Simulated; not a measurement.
Relaxing lead (fcc)

These are results of DFT, LDA (PW92), plane waves (420 eV) with PAW, scalar-relativistic, not measurements. (PAW data from PBE, frozen cores regenerated.)

k-point mesh 11×11×11, Fermi-Dirac smearing 0.1 eV, no spin polarisation. Cell and atoms relax.

Starting structure:

```yaml
crystal:
  lattice:
    - [0.0, 2.47525, 2.47525]
    - [2.47525, 0.0, 2.47525]
    - [2.47525, 2.47525, 0.0]
  atoms:
    - { symbol: Pb, position: [0.0, 0.0, 0.0] }
hamiltonian:
  xc: lda
  pseudopotentials:
    kind: paw
    paw:
      Pb: "pseudopotentials/Pb.paw"
basis:
  ecutwfc: 420
  fft_grid_basis: typed
kpoints:
  mp_grid: { grid: [11, 11, 11], shift: [0, 0, 0] }
magnetization:
  spin_polarized: false
scf:
  occupations: { method: fermi_dirac, width: 0.1 }
relax:
  max_steps: 60
  f_tol: 0.01
  cell: {}
```

Question: The pressure at the start is -2.2 GPa. By how much does the volume change?

Answer: From 30.33 to 28.97 Å³ per atom, -4.5 %. The final cell has a = 4.875 Å.

Question: How much energy does the relaxation gain?

Answer: 9.7 meV per atom.

The run behind this took 6.3 s of wall time on one thread (processor not recorded). The program was a development build.
